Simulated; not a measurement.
# Structures of CdF₂: which is lowest?

Plane-wave DFT with scalar-relativistic PAW potentials, cutoff 420 eV, Γ-centred meshes chosen by cell and gap, Gaussian smearing with energies taken to zero width. Every cell was relaxed (cell and atoms) in a run of its own, within the symmetry of its start. Functional: PBE.

Relaxed structures (starts from databases or built by putting these elements on another compound's sites):
A. P-3m1, 3 atoms in the computed cell, a = 3.553 Å, c = 4.971 Å; sites (symmetry × multiplicity) Cd -3m. × 1, F 3m. × 2; start: built
B. Fm-3m, 3 atoms in the computed cell, a = 5.481 Å; sites (symmetry × multiplicity) Cd m-3m × 4, F -43m × 8; start: database
C. P6_3/mmc, 6 atoms in the computed cell, a = 3.350 Å, c = 10.136 Å; sites (symmetry × multiplicity) Cd -6m2 × 2, F 3m. × 4; start: built

Question: Rank them by energy. Could pressure change the order?

Answer:
| structure | group | E − E(lowest) (meV/atom) | V (Å³/atom) | gap on mesh (eV) |
| --- | --- | --- | --- | --- |
| B | Fm-3m | 0.0 | 13.72 | 2.92 |
| A | P-3m1 | 68 | 18.12 | 3.43 |
| C | P6_3/mmc | 252 | 16.42 | 2.46 |

B is lowest, 68 meV/atom under A. The lowest is also the densest of these, so pressure wouldn't bring one of the others in at first order. Other structures may lie lower than all of these, and vibrations aren't counted.

Run times: 3 timed runs behind this (PBE cell relaxation; inputs of 3 to 6 atoms) needed 4 to 77 s of wall time each, on 1 to 4 threads of Arm Neoverse V2 or Intel Xeon at 2.5 GHz (Skylake/Cascade Lake). Launch command of the longest: `dft run input.yaml --threads 1 --pin off --max-ram 2560MiB --backend cpu --events-out ev --progress --plain --runs-dir out`. The hosts were shared, so the times are rough. The program was a development build.
